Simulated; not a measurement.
LaH₄S₂NO₈, one structure, two calculations

Cell: a Materials Project structure (computed, not necessarily an observed phase), taken as it stands.

Space group P2_1/m (No. 11); a = 7.1701, b = 5.5497, c = 9.3553 Å, β = 98.55°.

```
site  Wyckoff  site symmetry       x       y       z
  La       2e              m  0.8022  0.2500  0.7239
  H3       2e              m  0.8300  0.2500  0.1974
  H4       4f              1  0.6238  0.3996  0.1465
  H6       2e              m  0.3427  0.7500  0.6958
 S11       2e              m  0.2761  0.2500  0.5659
 S12       2e              m  0.1887  0.2500  0.0732
   N       2e              m  0.3154  0.7500  0.8006
 O17       2e              m  0.9344  0.7500  0.0675
 O18       2e              m  0.9002  0.7500  0.3685
 O19       2e              m  0.4405  0.2500  0.6837
 O20       4f              1  0.7182  0.5294  0.5233
 O21       4f              1  0.3101  0.0296  0.0875
 O24       2e              m  0.0775  0.2500  0.1975
```

One atom of each set is listed.

First run. The numbers come from a DFT calculation (PBE, plane waves and PAW, scalar-relativistic, 420 eV cutoff, Γ-centred 3×4×3 k-points, Fermi–Dirac smearing 0.02 eV).

```
site  V_zz (10²¹ V/m²)     η
  La             10.45  0.68
  H3              2.48  0.01
  H4              3.10  0.02
  H6              3.17  0.00
 S11             -0.59  0.22
 S12              0.65  0.36
   N             -0.86  0.90
 O17             13.63  0.04
 O18             13.88  0.06
 O19             13.73  0.03
 O20             13.81  0.09
 O21             12.90  0.17
 O24             12.98  0.18
```

Second run. The same atoms and settings, except that the functional is r2SCAN and the cutoff is 500 eV.

(1) What does the second run give?

Answers

(1) 

| site | V_zz | η | change of V_zz |
| --- | --- | --- | --- |
| La | 11.01 | 0.66 | +0.56 |
| H3 | 2.39 | 0.01 | -0.09 |
| H4 | 3.03 | 0.01 | -0.07 |
| H6 | 3.10 | 0.00 | -0.07 |
| S11 | -0.57 | 0.27 | +0.02 |
| S12 | 0.71 | 0.34 | +0.06 |
| N | -0.89 | 0.93 | -0.03 |
| O17 | 13.99 | 0.03 | +0.36 |
| O18 | 14.23 | 0.07 | +0.35 |
| O19 | 14.17 | 0.03 | +0.44 |
| O20 | 14.23 | 0.09 | +0.42 |
| O21 | 13.42 | 0.16 | +0.52 |
| O24 | 13.50 | 0.17 | +0.52 |

The largest change of V_zz is on La, from 10.45 to 11.01. In per cent, |V_zz| changes by +5 on La, -3 to -2 on H, -2 to +9 on S, +3 on N, +3 to +4 on O (all sites that start above 0.5).

Without spin–orbit coupling (the program notes it for La) the gradients can shift by some per cent, and by up to a factor of two, as the program warns. The lattice is static: at room temperature ammonium may turn and average the couplings of its hydrogen.
For the first run: The largest force is 0.3 eV/Å, so the atoms aren't at the calculated equilibrium and relaxing them would move these values.
For the second run: The largest force is 0.5 eV/Å, so the atoms aren't at the calculated equilibrium and relaxing them would move these values.

Timing: of two timed runs behind this (inputs of 32 atoms), the shorter took 92 s of wall time and the longer 2.8 min, on one thread of Arm Neoverse V1. Launch command: `dft run input.yaml --threads 1 --pin off --max-ram 2560MiB --backend cpu --events-out ev --progress --plain --runs-dir out`. The hosts were shared, so the times are rough. The program was a development build.
